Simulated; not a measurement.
## LiIn: do energies and stresses tell the same story?

Computed with an electronic-structure code, DFT PBEsol, scalar-relativistic, plane waves, PAW.

Settings: cutoff 420 eV, Γ-centred mesh 12×12×12 on the computed 4-atom cell, Gaussian smearing of 0.10 eV; no spin polarisation.

Relaxed cell: Fd-3m, a = 6.776 Å, b = 6.776 Å, c = 6.776 Å, α = 90.00°, β = 90.00°, γ = 90.00°, 4 atoms in the primitive cell. Whether it is the stable form of this composition wasn't checked.

Energies at zero smearing and pressures from the stress tensor, at volumes with shape and atoms relaxed:
```csv
V (Å³/atom),E − E(first) (meV/atom),P (GPa)
17.111,0.00,6.85
17.694,-20.92,4.68
18.277,-34.57,2.86
18.861,-42.08,1.32
19.444,-44.48,0.05
20.027,-42.62,-1.02
20.611,-37.23,-1.90
21.389,-25.51,-2.87
```

Task: Check P = −dE/dV between neighbouring volumes, and get the bulk modulus from the pressures alone.

Result: With 1 eV/Å³ = 160.2 GPa:
```
middle V (Å³/atom)  −ΔE/ΔV (GPa) mean P (GPa)
            17.402         5.746         5.766
            17.986         3.748         3.769
            18.569         2.064         2.090
            19.152         0.658         0.685
            19.736        -0.509        -0.484
            20.319        -1.481        -1.459
            21.000        -2.414        -2.385
```

The two differ by 0.03 GPa at most. The mean of two end pressures misses the average over a step by about ΔV² P″/12, up to 0.03 GPa here; with that taken off 0.01 GPa remains. Around V = 19.444 Å³/atom, the two neighbours give B = −V ΔP/ΔV = 19.444 × 2.34 / 1.167 = 39.0 GPa, against B0 = 38.6 GPa from the Birch–Murnaghan fit of the energies.

Wall time of the runs with 4 atoms in the input, where recorded: PBEsol single point (8 runs), 6.3 to 54 s each; PBEsol cell relaxation, 24 s. They ran on one thread of Arm Neoverse V1. Launch command: `dft run input.yaml --threads 1 --pin off --max-ram 2560MiB --backend cpu --events-out ev --progress --plain --runs-dir out`. Each time covers all that its run computed. The hosts were shared, and the program was a development build.
